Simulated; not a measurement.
Starting structure of a cell relaxation (symmetry kept):

Space group Pm-3m (No. 221). a = 3.270 Å, b = 3.270 Å, c = 3.270 Å, α = 90.00°, β = 90.00°, γ = 90.00°
```json
{"atom": "Sc", "site": "1b", "symmetry": "m-3m", "x": "0.5000", "y": "0.5000", "z": "0.5000"}
{"atom": "Pt", "site": "1a", "symmetry": "m-3m", "x": "0.0000", "y": "0.0000", "z": "0.0000"}
```

Level of theory: DFT PBE, scalar-relativistic, plane waves, PAW.

Plane waves to 420 eV, a k mesh through Γ of 14×14×14 on the computed 2-atom cell and Gaussian smearing (0.10 eV); no spin polarisation.

What does it relax to?

The volume rises by 0.54 Å³/atom to 18.02 Å³/atom, and the energy falls by 7.4 meV/atom. Final structure:
```
Sc Pt
1.0
     3.30341    0.00000    0.00000
     0.00000    3.30341    0.00000
     0.00000    0.00000    3.30341
Sc Pt
1 1
Direct
  0.50000 0.50000 0.50000
  0.00000 0.00000 0.00000
```

Spin–orbit coupling is left out, which can shift energies with elements as heavy as these.

Run time: a run of the PBE cell relaxation behind this (2 atoms in its input) took 32 s of wall time on one thread of Intel Xeon Platinum 8375C (Ice Lake). The host was shared, and the program was a development build.
